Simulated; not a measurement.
Runs of the program on TiPd. It takes space group P4/mmm (No. 123, tetragonal). The conventional cell has a = 2.815 Å, b = 2.815 Å, c = 3.866 Å, α = 90.00°, β = 90.00°, γ = 90.00°. Pd (site symmetry 4/mmm) has 8 Ti at 2.77 Å and 4 Pd at 2.81 Å as nearest neighbours. Ti (site symmetry 4/mmm) has 8 Pd at 2.77 Å and 4 Ti at 2.81 Å as nearest neighbours. The cell comes from a database or a generator and needn't be the stable form of this composition.

| level | cutoff (eV) | gap on the mesh (eV) | pressure (GPa) |
| --- | --- | --- | --- |
| r2SCAN0 | 500 | none | -3.4 |
| PBEsol | 420 | none | -4.2 |
| PBE0 | 420 | none | -1.5 |
| LDA | 420 | none | (a) |
| HSE06 | 420 | none | (b) |
| r2SCAN | 500 | none | -0.3 |

Alike in all rows: task projected density of states; potentials or basis built-in PAW; no spin polarisation; cell as given; k mesh 5 × 5 × 4; smearing fermi-dirac 0.05 eV; the mesh is coarse, so values aren't converged.

Q: Fill in the values left out.

A: (a) -9.3; (b) -1.0.

Caveats: all runs use coarse meshes; the PAW data sets come from PBE, with cores solved anew for the run's functional, which leaves a small shift of forces and pressure; the thresholds are loose for stress (some runs).

A k mesh can miss the band edges, and the runs leave out spin-orbit coupling on Pd.

A gap of «none» marks a metal or a gap under the smearing width.

Timing: 6 timed runs behind this (inputs of 2 atoms) took 1.1 to 21 s of wall time each (median 7.3 s), on 2 threads of Arm Neoverse V1. Launch command: `dft run input.yaml --threads 2 --pin off --max-ram 5632MiB --backend cpu --events-out ev --progress --plain --runs-dir out`. The hosts were shared with other jobs. The program was a development build.
